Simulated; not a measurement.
AgCl: smallest direct gap on path and band gap against volume per atom

All results are calculated. Periodic Kohn-Sham DFT of a crystal at fixed atoms; Kohn-Sham levels at symmetry points; band -1 is the highest filled and +1 the lowest empty one at that point, spin up along a +z start moment.

Cell of the first row (space group Pm-3m, No. 221):
```
cell vectors (Å)
   3.3639     0.0000     0.0000
   0.0000     3.3639     0.0000
   0.0000     0.0000     3.3639
atoms (fractions of the cell vectors)
Ag  0.00000  0.00000  0.00000
Cl  0.50000  0.50000  0.50000
```

Settings of every row: method all-electron LAPW; functional PBE; relativity scalar; k mesh 9x9x9; filling fermi-dirac; smearing width 0.01 eV; basis error target 1 meV/atom; nucleus gaussian.

Atom start moment: 0 on all atoms.

Limits: semilocal functionals tend to give too small a gap; the cell comes from a prototype or a list of computed structures and needn't be the stable phase.

```csv
row,volume per atom (Å³),smallest direct gap on path (eV),band gap (eV)
1,19.032,2.304,0.599
2,19.437,2.223,0.589
3,19.842,?,?
4,20.045,2.111,0.578
5,20.247,2.076,0.576
6,20.449,2.042,0.574
7,20.652,2.009,0.572
8,21.057,1.947,0.57
9,21.462,1.889,0.569
```

Question: what smallest direct gap on path and band gap should row 3 give?

Worked fit of smallest direct gap on path. Take t = volume per atom − 20, in Å³. The shown rows have t = -0.968, -0.563, 0.045, 0.247, 0.449, 0.652, 1.057, 1.462. Least squares give smallest direct gap on path = 2.1189 − 0.17755 × t + 0.01393 × t² eV; a straight line predicts inner rows, each left out in turn, worse (root mean square 0.0067 against 0.00021 eV). All shown rows lie on it to the printed digit. The withheld row has t = -0.158, so the fit gives 2.1189 − 0.17755 × (-0.158) + 0.01393 × (-0.158)² = 2.147 eV.

The calculation gave 2.147 eV. The fit meets it to the printed digit.

Worked fit of band gap. Take t = volume per atom − 20, in Å³. The shown rows have t = -0.968, -0.563, 0.045, 0.247, 0.449, 0.652, 1.057, 1.462. Least squares give band gap = 0.5792 − 0.01482 × t + 0.0055 × t² eV; a straight line predicts inner rows, each left out in turn, worse (root mean square 0.0027 against 0.00043 eV). The rows lie off it by 0.000, 0.000, -0.001, 0.000, 0.000, 0.000, 0.000, 0.000. The withheld row has t = -0.158, so the fit gives 0.5792 − 0.01482 × (-0.158) + 0.0055 × (-0.158)² = 0.582 eV.

The calculation gave 0.581 eV. The fit lies 0.001 eV (3.3 % of the column's range) above it, one unit of the last digit.

Run times: 9 timed runs behind this (inputs of 2 atoms) took 7.3 to 10 s of wall time each (median 7.8 s), on one thread of Intel Xeon Platinum 8375C (Ice Lake). Launch command: `dft run input.yaml --threads 1 --pin off --max-ram 3072MiB --backend cpu --events-out ev --progress --plain --runs-dir out`. The hosts were shared with other jobs. The program was a development build.
